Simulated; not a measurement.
# Notes on RbYbO₂

```xyz
8
Lattice="0.0000 1.9977 13.0150 -1.7300 -0.9988 13.0150 1.7300 -0.9988 13.0150" Properties=species:S:1:pos:R:3 pbc="T T T"
Rb    0.0000    0.0000    0.0000
Rb    0.0000    0.0000   19.5225
O     0.0000    0.0000    4.3535
O     0.0000    0.0000   23.8760
O     0.0000    0.0000   15.1690
O     0.0000    0.0000   34.6915
Yb    0.0000    0.0000    9.7612
Yb    0.0000    0.0000   29.2837
```

Method: PBE, with U_eff = 4.79 eV on Yb f (all-electron-ortho-atomic projectors), collinear spin; PAW, plane waves to 420 eV, 6×6×6 Γ-centred mesh, methfessel-paxton occupations (width 0.0152 eV), atoms fixed.

Magnetic state (reached from a saved solution, and it need not be the lowest): Yb7 up, Yb8 down.

Give the spin moments.

Yb7 +0.94, Yb8 -0.94 μB of spin moment in Bader basins; net size 0.00 μB a cell.

Metal or insulator? Give the gap.

The gap is 1.58 eV, indirect or between spins (the least direct gap found is 1.75 eV).

Which element gives electrons and which takes them?

Bader charges in e: Rb +0.78, Yb +2.04, O -1.41. In the mean Yb gives up most and O takes most.

Where is the largest force?

The largest is on O4 (and as large on other atoms): 0.33 eV/Å, components (0.00, 0.00, 0.33). It makes 119° with the line to a nearest neighbour, Yb7 at 2.28 Å.

Is the cell too large or too small?

The pressure is 0.8 GPa (compression positive), so with the atoms held at these fractions the cell would first expand.

Origin: a database entry at a rescaled volume.

The run behind this (8 atoms in its input) took 7.7 min on one thread (processor not recorded). The program was a development build.
